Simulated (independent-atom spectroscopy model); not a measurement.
Calculated for a thin film: kinematic factor at the mean atomic weight, Rutherford cross section in the laboratory frame with L'Ecuyer screening, area = atoms × cross section. Energy loss, isotope splitting and nuclear resonances are left out, resolution is ideal, and atoms about as light as the ion give no peak. Conditions: 2 MeV ⁴He ions, scattering angle 170°.

Question: Which composition gives this spectrum?

```csv
energy (keV),relative intensity
1131,9.4
1714,100.0
1784,80.1
```

In this model the signal per atom, relative to the largest, is 0.0586 for the peak at 1131, 0.624 for the peak at 1714, 1.00 for the peak at 1784.

A. LaSi₂Rh₂
B. La₂Si₃Rh
C. LaSiRh
D. La₂Si₅Rh₃

Answer: A. Assignments: 1131 Si, 1714 Rh, 1784 La. Intensity over signal per atom gives Si 9.4/0.0586 ≈ 160, Rh 100.0/0.624 ≈ 160, La 80.1/1.00 ≈ 80, in the ratio 2 : 2 : 1.
